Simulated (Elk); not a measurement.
# Pb in Elk: single point with PBE

Aim: the single point of Pb with PBE.

Everything below comes from runs of Elk 11.2.3 (patched build). Logs are shortened: lines on timing, memory, paths and dates and some standing lists are left out, and cuts for length are marked.

## 1. The cell of the first run

The cell holds a slab with vacuum, 5 atoms: a = 3.480 Å, b = 3.480 Å, c = 26.180 Å, α = 90.00°, β = 90.00°, γ = 120.00°.

## 2. Single point, PBE (the (0 0 1) slab of Pb, cut from the database cell, not relaxed)

The input, elk.in:

```
tasks
  0
  33
  43
  53

xctype
  20

rgkmax
  8.0

gmaxvr
  14.0

lmaxapw
  9

lmaxo
  8

nrmtscf
  1.5

nempty
  8

epspot
  1e-06

epsengy
  1e-05

maxscl
  120

stype
  3

swidth
  0.001837466

tforce
  .true.

plot3d
  0 0 0
  1 0 0
  0 1 0
  0 0 1
  13 13 94

tshift
  .false.

sppath
  './'

avec
  6.57624821867 0.00000000000 0.00000000000
  -3.28812410941 5.69519801900 0.00000000000
  0.00000000000 0.00000000000 49.47302994270

atoms
  1
  'Pb.in'
  5
  0.6666666667 0.3333333334 0.2864782277   0.000 0.000 0.000
  0.3333333333 0.6666666666 0.3932391138   0.000 0.000 0.000
  0.6666666667 0.3333333334 0.5000000000   0.000 0.000 0.000
  0.3333333333 0.6666666666 0.6067608862   0.000 0.000 0.000
  0.6666666667 0.3333333334 0.7135217723   0.000 0.000 0.000

ngridk
  6 6 1
```

The input, Pb.in:

```
 'Pb'                                       : spsymb
 'lead'                                     : spname
  -82.0000                                  : spzn
   377702.4943                              : spmass
  0.220863E-06    2.8000    53.2955    700    : rminsp, rmt, rmaxsp, nrmt
  24                                        : nstsp
   1   0   1   2.00000  T                   : nsp, lsp, ksp, occsp, spcore
   2   0   1   2.00000  T
   2   1   1   2.00000  T
   2   1   2   4.00000  T
   3   0   1   2.00000  T
   3   1   1   2.00000  T
   3   1   2   4.00000  T
   3   2   2   4.00000  T
   3   2   3   6.00000  T
   4   0   1   2.00000  T
   4   1   1   2.00000  T
   4   1   2   4.00000  T
   4   2   2   4.00000  T
   4   2   3   6.00000  T
   4   3   3   6.00000  T
   4   3   4   8.00000  T
   5   0   1   2.00000  T
   5   1   1   2.00000  T
   5   1   2   4.00000  T
   5   2   2   4.00000  F
   5   2   3   6.00000  F
   6   0   1   2.00000  F
   6   1   1   1.00000  F
   6   1   2   1.00000  F
   1                                        : apword
    0.1500   0  F                           : apwe0, apwdm, apwve
   0                                        : nlx
   5                                        : nlorb
   0   2                                    : lorbl, lorbord
    0.1500   0  F                           : lorbe0, lorbdm, lorbve
    0.1500   1  F
   1   2                                    : lorbl, lorbord
    0.1500   0  F                           : lorbe0, lorbdm, lorbve
    0.1500   1  F
   2   2                                    : lorbl, lorbord
    0.1500   0  F                           : lorbe0, lorbdm, lorbve
    0.1500   1  F
   2   2                                    : lorbl, lorbord
    0.1500   0  F                           : lorbe0, lorbdm, lorbve
   -0.7322   0  T
   0   2                                    : lorbl, lorbord
    0.1500   0  F                           : lorbe0, lorbdm, lorbve
   -0.4439   0  T
```

Potentials or basis: APW+lo.

Command:

```bash
$ OMP_NUM_THREADS=8 elk
```

INFO.OUT:

```text
┌─────────────────────────┐
│ Elk code version 11.2.3 │
└─────────────────────────┘

All units are atomic (Hartree, Bohr, etc.)

┌─────────────────────────────────────────────────┐
│ Ground-state run starting from atomic densities │
└─────────────────────────────────────────────────┘

Lattice vectors :
   6.576248219       0.000000000       0.000000000
  -3.288124109       5.695198019       0.000000000
   0.000000000       0.000000000       49.47302994

Reciprocal lattice vectors :
  0.9554361542      0.5516213208      -0.000000000
   0.000000000       1.103242642       0.000000000
   0.000000000      -0.000000000      0.1270022336

Unit cell volume      :    1852.915163
Brillouin zone volume :   0.1338702486

Muffin-tin inner radius fraction :   0.1000000000E-01

Nuclei treated as point charges

Species : 1 (Pb)
 parameters loaded from : Pb.in
 name : lead
 nuclear charge    :   -82.00000000
 electronic charge :    82.00000000
 atomic mass :    377702.4943
 muffin-tin radius :    2.800000000
 number of radial points in muffin-tin :   1049
 inner part over the whole radius :   0.9991470427E-02
 number on inner part of muffin-tin    :    761
 approximate nuclear radius :   0.1047603524E-03
 number of mesh points to nuclear radius :    412
 atomic positions (lattice), magnetic fields (Cartesian) :
  1 :   0.66666667  0.33333333  0.28647823    0.00000000  0.00000000  0.00000000
  2 :   0.33333333  0.66666667  0.39323911    0.00000000  0.00000000  0.00000000
  3 :   0.66666667  0.33333333  0.50000000    0.00000000  0.00000000  0.00000000
  4 :   0.33333333  0.66666667  0.60676089    0.00000000  0.00000000  0.00000000
  5 :   0.66666667  0.33333333  0.71352177    0.00000000  0.00000000  0.00000000

Total number of atoms per unit cell :    5
Total muffin-tin volume :    459.7616129
 ratio of muffin-tin to unit cell volume :   0.2481287984

Spin treatment :
 spin-unpolarised

Number of Bravais lattice symmetries :   24
Number of crystal symmetries         :   12
Crystal has no inversion symmetry
Complex Hermitian eigensolver will be used

k-point grid :      6     6     1
k-point offset :    0.000000000       0.000000000       0.000000000
k-point set is reduced with full crystal symmetry group
Total number of k-points :       10

Muffin-tin radius times maximum |G+k| :    8.000000000
 using average radius
Maximum |G+k| for APW functions       :    2.857142857
Maximum (1/2)|G+k|²                   :    4.081632653
Maximum |G| for potential and density :    14.00000000
Constant for pseudocharge density :   10
 order of it for each species :   17
 order of it for pair densities of each species (exact exchange by exxq0 0: 19) :   13
Radial integration step length :    1

G-vector grid sizes :     30    30   224
Number of G-vectors :    85919

Maximum angular momentum used for
 APW functions            :    9
 outer part of muffin-tin :    8
 inner part of muffin-tin :    2

Total nuclear charge    :   -410.0000000
Total core charge       :    340.0000000
Total valence charge    :    70.00000000
Total excess charge     :    0.000000000
Total electronic charge :    410.0000000

Effective Wigner radius, rₛ :    1.025638598

Number of empty states         :     40
Total number of valence states :     76
Total number of core states    :    340

Third-order local-orbitals added for an l without core states : T
Total number of local-orbitals :     75

Exchange-correlation functional :     20     0     0
 Perdew-Burke-Ernzerhof, Phys. Rev. Lett. 77, 3865 (1996)
 gradient requirement :    1
 generalised gradient approximation (GGA)
[... 18 lines left out ...]

Energies :
 Fermi                       :    -0.24105909751507E-01
 sum of occupied eigenvalues :     -64823.862998671
 electron kinetic            :      121848.52973025
 core electron kinetic       :      121206.18096344
 Coulomb                     :     -224542.71203087
 Coulomb potential           :     -184052.25558547
 nuclear-nuclear             :      18102.924255135
 electron-nuclear            :     -301316.81743053
 Madelung                    :     -132516.58423814
 xc potential                :     -2620.1371434564
 exchange                    :     -1926.2382639086
 correlation                 :     -25.257971742742
 electron entropic           :    -0.17234756669035E-02
 total energy                :     -104645.68025975

Density of states at Fermi energy :    169.5574984
 (states/Hartree/unit cell)

Estimated indirect band gap :   0.3053479821E-02
 from k-point 7 to k-point 5
Estimated direct band gap   :   0.1241238724E-01
 at k-point 7

Charges :
 core                        :    340.0000000
 valence                     :    70.00000000
 interstitial                :    8.508261224
 muffin-tins (core leakage)
  species : 1 (Pb)
   atom 1                    :    80.19977799     (  0.1216384034E-02)
   atom 2                    :    80.37987380     (  0.1229899855E-02)
   atom 3                    :    80.33243520     (  0.1229972898E-02)
   atom 4                    :    80.37987380     (  0.1229899855E-02)
   atom 5                    :    80.19977799     (  0.1216384034E-02)
 total in muffin-tins        :    401.4917388
 total calculated charge     :    409.9938190
 total charge                :    410.0000000
 error                       :   0.6181039489E-02

┌─────────────────┐
│ Loop number : 2 │
└─────────────────┘

Energies :
 Fermi                       :    -0.22215175387989E-01
 sum of occupied eigenvalues :     -64823.261822697
 electron kinetic            :      121849.44395541
 core electron kinetic       :      121206.75648168
 Coulomb                     :     -224542.77166640
 Coulomb potential           :     -184059.21537652
 nuclear-nuclear             :      18102.924255135
 electron-nuclear            :     -301309.97027272
 Madelung                    :     -132513.16397814
 xc potential                :     -2613.4904015854
 exchange                    :     -1926.2408324031
 correlation                 :     -25.257572935584
 electron entropic           :    -0.16772006719857E-02
 total energy                :     -104644.82779353

Density of states at Fermi energy :    163.6278506
 (states/Hartree/unit cell)

Estimated indirect band gap :   0.2611512812E-02
 from k-point 7 to k-point 1
Estimated direct band gap   :   0.1305106440E-01
 at k-point 3

Charges :
 core                        :    340.0000000
 valence                     :    70.00000000
 interstitial                :    8.509131059
 muffin-tins (core leakage)
  species : 1 (Pb)
   atom 1                    :    80.21136007     (  0.1215634444E-02)
   atom 2                    :    80.37345928     (  0.1229310492E-02)
   atom 3                    :    80.32123025     (  0.1229284231E-02)
   atom 4                    :    80.37345928     (  0.1229310492E-02)
   atom 5                    :    80.21136007     (  0.1215634444E-02)
 total in muffin-tins        :    401.4908689
 total calculated charge     :    409.9938229
 total charge                :    410.0000000
 error                       :   0.6177065958E-02

RMS change in Kohn-Sham potential (target) :   0.1577440042     (  0.1000000000E-05)
Absolute change in total energy (target)   :   0.8524662149     (  0.1000000000E-04)

[... 15 loops left out; their totals and residuals stand in TOTENERGY.OUT and RMSDVS.OUT ...]

┌──────────────────┐
│ Loop number : 18 │
└──────────────────┘

Energies :
 Fermi                       :     0.70568821079974E-01
 sum of occupied eigenvalues :     -64790.711117789
 electron kinetic            :      121851.05893212
 core electron kinetic       :      121202.45321879
 Coulomb                     :     -224542.64471599
 Coulomb potential           :     -184087.24570021
 nuclear-nuclear             :      18102.924255135
 electron-nuclear            :     -301280.99251845
 Madelung                    :     -132499.02186588
 xc potential                :     -2554.5243496951
 exchange                    :     -1926.4397587054
 correlation                 :     -25.254875296027
 electron entropic           :    -0.15174422892876E-02
 total energy                :     -104643.28193531

Density of states at Fermi energy :    139.4653573
 (states/Hartree/unit cell)

Estimated indirect band gap :   0.4446337108E-02
 from k-point 7 to k-point 9
Estimated direct band gap   :   0.1109100384E-01
 at k-point 7

Charges :
 core                        :    340.0000000
 valence                     :    70.00000000
 interstitial                :    8.331639322
 muffin-tins (core leakage)
  species : 1 (Pb)
   atom 1                    :    80.29577730     (  0.1176043760E-02)
   atom 2                    :    80.36286897     (  0.1184446220E-02)
   atom 3                    :    80.35106814     (  0.1182758305E-02)
   atom 4                    :    80.36286897     (  0.1184446220E-02)
   atom 5                    :    80.29577730     (  0.1176043760E-02)
 total in muffin-tins        :    401.6683607
 total calculated charge     :    409.9940481
 total charge                :    410.0000000
 error                       :   0.5951907233E-02

RMS change in Kohn-Sham potential (target) :   0.3311063093E-07 (  0.1000000000E-05)
Absolute change in total energy (target)   :   0.4395260476E-05 (  0.1000000000E-04)

Convergence targets achieved

┌──────────────────┐
│ Loop number : 19 │
└──────────────────┘

Energies :
 Fermi                       :     0.70568808323675E-01
 sum of occupied eigenvalues :     -64790.711122741
 electron kinetic            :      121851.05893062
 core electron kinetic       :      121202.45321698
 Coulomb                     :     -224542.64471439
 Coulomb potential           :     -184087.24570793
 nuclear-nuclear             :      18102.924255135
 electron-nuclear            :     -301280.99250723
 Madelung                    :     -132499.02186042
 xc potential                :     -2554.5243454280
 exchange                    :     -1926.4397586856
 correlation                 :     -25.254875296217
 electron entropic           :    -0.15174421070421E-02
 total energy                :     -104643.28193519

Density of states at Fermi energy :    139.4653389
 (states/Hartree/unit cell)

Estimated indirect band gap :   0.4446340805E-02
 from k-point 7 to k-point 9
Estimated direct band gap   :   0.1109100927E-01
 at k-point 7

Charges :
 core                        :    340.0000000
 valence                     :    70.00000000
 interstitial                :    8.331639308
 muffin-tins (core leakage)
  species : 1 (Pb)
   atom 1                    :    80.29577731     (  0.1176043754E-02)
   atom 2                    :    80.36286899     (  0.1184446211E-02)
   atom 3                    :    80.35106808     (  0.1182758304E-02)
   atom 4                    :    80.36286899     (  0.1184446211E-02)
   atom 5                    :    80.29577731     (  0.1176043754E-02)
 total in muffin-tins        :    401.6683607
 total calculated charge     :    409.9940481
 total charge                :    410.0000000
 error                       :   0.5951907203E-02

┌──────────────────────────────┐
│ Self-consistent loop stopped │
└──────────────────────────────┘

Warning : core states of species 1 leak from the muffin-tin :   0.1184446211E-02

Wrote STATE.OUT

Warning : forces can be off the total's slope at a low rgkmax or by a GGA

Forces :
 species :    1 (Pb)
  atom :    1
   Hellmann-Feynman          :    -0.00000000   -0.00000000   -0.09850545
   IBS                       :     0.00000000    0.00000000    0.09378629
   total force               :     0.00000000    0.00000000   -0.00471917
   total magnitude           :     0.00471917
  atom :    2
   Hellmann-Feynman          :     0.00000000    0.00000000   -0.01778040
   IBS                       :    -0.00000000    0.00000000    0.01334703
   total force               :    -0.00000000    0.00000000   -0.00443337
   total magnitude           :     0.00443337
  atom :    3
   Hellmann-Feynman          :    -0.00000000    0.00000000    0.00000000
   IBS                       :     0.00000000   -0.00000000    0.00000000
   total force               :     0.00000000    0.00000000    0.00000000
   total magnitude           :     0.00000000
  atom :    4
   Hellmann-Feynman          :     0.00000000    0.00000000    0.01778040
   IBS                       :    -0.00000000   -0.00000000   -0.01334703
   total force               :    -0.00000000   -0.00000000    0.00443337
   total magnitude           :     0.00443337
  atom :    5
   Hellmann-Feynman          :    -0.00000000   -0.00000000    0.09850545
   IBS                       :     0.00000000    0.00000000   -0.09378629
   total force               :     0.00000000    0.00000000    0.00471917
   total magnitude           :     0.00471917
```

Wall time 68 s (8 threads of Arm Neoverse V1, shared host); peak memory 0.66 GiB.

What came out:

```yaml
Free_energy: -2847488.7628 eV
Largest_force: 0.243 eV/Å
Band_gap_on_the_k_mesh: none (metal or under the smearing width)
Work_function: 3.78 eV
Density_of_states_at_the_Fermi_level: 5.13 states/eV per cell
```

Forces on the atoms (eV/Å):
```
Pb   0.000  0.000 -0.243
Pb   0.000  0.000 -0.228
Pb   0.000  0.000  0.000
Pb   0.000  0.000  0.228
Pb   0.000  0.000  0.243
```

Caveat: levels beside a vacuum are less certain in this program; with lmaxo under 10 this program's forces and energies of distorted or low-symmetry cells aren't converged; forces at this basis size can be off by some per cent; some core charge leaks from the spheres.
